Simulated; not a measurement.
Space group P6_3/mmc (No. 194). a = 4.414 Å, b = 4.414 Å, c = 5.287 Å, α = 90.00°, β = 90.00°, γ = 120.00°
| atom | site | symmetry | x | y | z |
| --- | --- | --- | --- | --- | --- |
| In | 2d | -6m2 | 0.3333 | 0.6667 | 0.7500 |
| Cu | 2c | -6m2 | 0.3333 | 0.6667 | 0.2500 |
| Cu | 2a | -3m. | 0.0000 | 0.0000 | 0.0000 |

Equation of state of this InCu₂ structure (not necessarily the ground state), with shape and atoms relaxed at each volume where symmetry leaves them free. It has no gap at any of these volumes. Level of theory: DFT r2SCAN, scalar-relativistic, plane waves, PAW.

Settings: cutoff 500 eV, Γ-centred mesh 12×12×8 on the computed 6-atom cell, Gaussian smearing of 0.10 eV; no spin polarisation.

```csv
V (Å³/atom),E − E(largest V) (meV/atom),P (GPa)
13.086,55.65,20.34
13.532,8.46,13.78
13.978,-22.05,8.32
14.424,-38.67,3.78
14.870,-43.74,0.00
15.316,-39.20,-3.14
15.762,-26.69,-5.74
16.357,0.00,-8.49
```

**Question.** Fit a third-order Birch–Murnaghan equation to E(V).

**Answer.** V0 = 14.87 Å³/atom, B0 = 114 GPa, B0' = 5.2.

Run times: 8 of the runs behind this (inputs of 6 atoms) took 1.8 to 4.9 min of wall time each (median 2.3 min), on one thread of Arm Neoverse V1 or Intel Xeon Platinum 8259CL (Skylake/Cascade Lake). The hosts were shared, and the program was a development build.
